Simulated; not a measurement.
Runs of the program on NaTiO2. It takes space group R-3m (No. 166, trigonal). Conventional cell: a = 3.013 Å, b = 3.013 Å, c = 16.197 Å, α = 90.00°, β = 90.00°, γ = 120.00°. Ti (site symmetry -3m) is surrounded by 6 O at 2.07 Å. Na (site symmetry -3m) is surrounded by 6 O at 2.35 Å. Around O (site symmetry 3m) lie 3 Ti at 2.07 Å and 3 Na at 2.35 Å. The cell comes from a database or a generator and needn't be the stable form of this composition.

```csv
task,level,cell,k mesh,points for each segment of the path,mesh quality,gap on the mesh (eV),pressure (GPa),relaxed volume (Å³/atom),largest force (eV/Å)
band structure,HSE06,as given,8 × 8 × 8,4,not flagged,none,(b),-,0.09
relaxation of cell and atoms,PBE0,relaxed,6 × 6 × 6,-,coarse,none,0.0,10.38,-
single point,PBE0,as given,8 × 8 × 8,-,not flagged,none,(a),-,0.08
relaxation of cell and atoms,HSE06,relaxed,6 × 6 × 6,-,coarse,none,0.0,10.40,0.01
```

Alike in all rows: potentials or basis built-in PAW; no spin polarisation; cutoff (eV) 420; smearing fermi-dirac 0.05 eV.

Fill in the values left out.

(a) -4.1; (b) -3.9.

Caveats: some runs use coarse meshes; an odd number of electrons without spin polarisation forces a metal; a magnetic or distorted state may lie lower; the PAW data sets come from PBE, with cores solved anew for the run's functional, which leaves a small shift of forces and pressure; the thresholds are loose for stress (some runs); the plane-wave basis is chosen anew once the cell has moved, so the energies of steps on either side of that aren't comparable (some runs).

A gap of «none» marks a metal or a gap under the smearing width.

Wall-clock times with 4 atoms in the input: PBE0 single point, 77 s; HSE06 cell relaxation, 2.3 min; PBE0 cell relaxation, 2.5 min; HSE06 band structure, 4.6 min. They ran on one NVIDIA H100 GPU, with 2 threads of AMD EPYC 7R13 (Zen 3). Each time covers all that its run computed. The hosts were shared with other jobs. The program was a development build.
